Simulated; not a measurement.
# What a change of settings does to a run on Os

The geometry is COD entry 9017843, unchecked; take it as a test cell.

First run: DFT, PBEsol, all-electron LAPW, scalar-relativistic.

Command: `dft run input.yaml --threads 1 --pin off --max-ram 2048MiB --backend cpu --events-out ev --progress --plain --runs-dir out` The run took 90 s on 1 thread of Arm Neoverse V1, on a shared host, peak memory 0.8 GiB.

```yaml
crystal:
  lattice:
    - [2.7340999755, 0.0, 0.0]
    - [-1.3670499878, 2.3678000353, 0.0]
    - [0.0, 0.0, 4.3197]
  atoms:
    - { symbol: Os, position: [0.3333333333, 0.6666666667, 0.25] }
    - { symbol: Os, position: [0.6666666667, 0.3333333333, 0.75] }
kpoints:
  mp_grid: { grid: [17, 17, 10] }
  band_path:
    path:
      - [0.0, 0.0, 0.0]
      - [0.5, 0.0, 0.0]
      - [0.3333333333, 0.3333333333, 0.0]
      - [0.0, 0.0, 0.0]
      - [0.0, 0.0, 0.5]
      - [0.5, 0.0, 0.5]
      - [0.3333333333, 0.3333333333, 0.5]
      - [0.0, 0.0, 0.5]
      - [0.5, 0.0, 0.5]
    npoints: 5
scf:
  occupations: { method: fermi_dirac, width: 0.08 }
hamiltonian:
  xc: pbesol
  pseudopotentials: { kind: all_electron, lapw: { basis_error: 0.001 } }
output:
  forces: true
  stress: true
  eigenvalues: true
```

Result: converged; pressure -2.70 GPa; no gap on the k mesh; 8 SCF iterations.

No spin–orbit coupling, which matters for the heavy atoms here.

The input is then changed:

```diff
@@ -22,5 +22,5 @@
     npoints: 5
 scf:
-  occupations: { method: fermi_dirac, width: 0.08 }
+  occupations: { method: tetrahedron_uncorrected }
 hamiltonian:
   xc: pbesol
@@ -30,3 +30,4 @@
   stress: true
   eigenvalues: true
+accuracy: low
```

**Question.** Predict the outcome of the changed run.

**Answer.** It converged; energy at zero smearing +24.3 meV/atom from the first run; pressure -2.37 GPa; no gap on the k mesh; 8 SCF iterations.

The results part of its log:

```
SCF 1 converged in 8 iterations: F = -938584.842583 eV  dr2 = 6.67e-8
NSCF: frozen V_eff on 41 k-points
SCF converged after 8 iterations
Free energy (F): -938584.842583 eV
Harris-Foulkes:  -938584.842583 eV  (|F-HF|=2.69e-8)
Internal energy: -938584.842559 eV  (E = F + TS)
E sigma→0 (E₀):  -938584.842583 eV
Entropy (-TS):   -0.000024 eV (-0.012 meV/atom)
Fermi energy:    32.596445 eV
--- Per-component energies (eV) ---
  E_band       = -5022.111384
  E_kinetic    = 1058227.606620
  E_xc         = -18248.970457
  E_electrostatic = -1978563.478722  (all electrons and nuclei)
  E_smearing   = -0.000024  (= −TS)
  E_closure    = 0.000000  (closes the sum)
  E_atoms      = -938560.931176  (free atoms, spherical and without spin; not in F)
  Σ components = -938584.842583   (vs F -938584.842583, Δ=0.00e0)
  Basis errors (estimates in eV, not in F): energy 2.2e-4 per atom: plane waves 2.0e-4 (1.0e-4 summed), levels above the bands 0.0e0, relativity 6.5e-8, radial functions 2.3e-5, core shells 1.2e-6; eigenvalues (radial functions only) 3.8e-6; not estimated: angular momenta, meshes, grids; target (lapw.basis_error) 1.0e-3; muffin-tin radii Os 1.338 Å
--- Forces (eV/Å), atoms counted from 1 ---
  atom   1  Os    -0.00000000    -0.00000000    -0.00000000
  atom   2  Os     0.00000000     0.00000000     0.00000000
  max |Σ_I F_I| component: 3.70e-17 eV/Å
--- Stress (GPa, compression-positive) ---
       -2.038418      -0.000000      -0.000000
        0.000000      -2.038418      -0.000000
       -0.000000      -0.000000      -3.041881
  P = ⅓ Tr σ = -2.3729 GPa (-23.729 kbar)
--- Band table (eV; the first three rows and the last of 198) ---
  k-point 0: bands = ["-234.7789", "-234.7789", "-234.7658", "-234.7658", "-234.7658", "-234.7658", "-234.7654", "-234.7654", "-234.7654", "-234.7654", "-54.0379", "-53.9212", "-14.5475", "-14.5380", "-14.5380", "-14.5353", "-14.5352", "-14.5343", "-14.5260", "-14.5260", "-14.5246", "-14.5246", "-14.5246", "-14.5246", "-14.5174", "-14.5163", "-14.0329", "-13.0907", "-13.0907", "-12.9135", "-12.9135", "-12.8576", "21.5909", "24.7450", "29.5032", "29.5032", "29.7617", "30.3504", "30.3504", "31.0102", "31.0102", "32.5724", "34.2734", "34.2734", "41.5768", "45.8505", "48.2790", "49.5505"]
  k-point 1: bands = ["-234.7789", "-234.7789", "-234.7658", "-234.7658", "-234.7658", "-234.7658", "-234.7654", "-234.7654", "-234.7654", "-234.7654", "-54.0351", "-53.9241", "-14.5473", "-14.5381", "-14.5381", "-14.5361", "-14.5352", "-14.5338", "-14.5271", "-14.5271", "-14.5254", "-14.5254", "-14.5224", "-14.5224", "-14.5174", "-14.5164", "-14.0057", "-13.0864", "-13.0864", "-12.9179", "-12.9179", "-12.8882", "21.7169", "24.7622", "29.4228", "29.4228", "29.6878", "30.2670", "30.2670", "31.2032", "31.2032", "32.1572", "34.2921", "34.2921", "42.1514", "45.5686", "48.8685", "49.1149"]
  k-point 2: bands = ["-234.7789", "-234.7789", "-234.7658", "-234.7658", "-234.7658", "-234.7658", "-234.7654", "-234.7654", "-234.7654", "-234.7654", "-54.0269", "-53.9324", "-14.5467", "-14.5384", "-14.5384", "-14.5376", "-14.5349", "-14.5334", "-14.5298", "-14.5298", "-14.5241", "-14.5241", "-14.5208", "-14.5208", "-14.5173", "-14.5164", "-13.9264", "-13.0739", "-13.0739", "-12.9763", "-12.9306", "-12.9306", "22.0831", "24.7912", "29.2808", "29.2808", "29.4873", "30.0513", "30.0513", "31.1907", "31.6731", "31.6731", "34.3019", "34.3019", "43.6113", "45.1744", "48.1758", "50.1072"]
  k-point 197: bands = ["-234.7789", "-234.7789", "-234.7658", "-234.7658", "-234.7658", "-234.7658", "-234.7654", "-234.7654", "-234.7654", "-234.7654", "-53.9145", "-53.9145", "-14.5379", "-14.5379", "-14.5375", "-14.5375", "-14.5360", "-14.5360", "-14.5331", "-14.5331", "-14.5238", "-14.5238", "-14.5224", "-14.5224", "-14.5217", "-14.5217", "-13.7989", "-13.7989", "-13.5133", "-13.5133", "-13.0659", "-13.0659", "26.6085", "26.6085", "27.6709", "27.6709", "29.1120", "29.1120", "31.2230", "31.2230", "34.2532", "34.2532", "40.5804", "40.5804", "41.9761", "41.9761", "44.2081", "44.2081"]
```
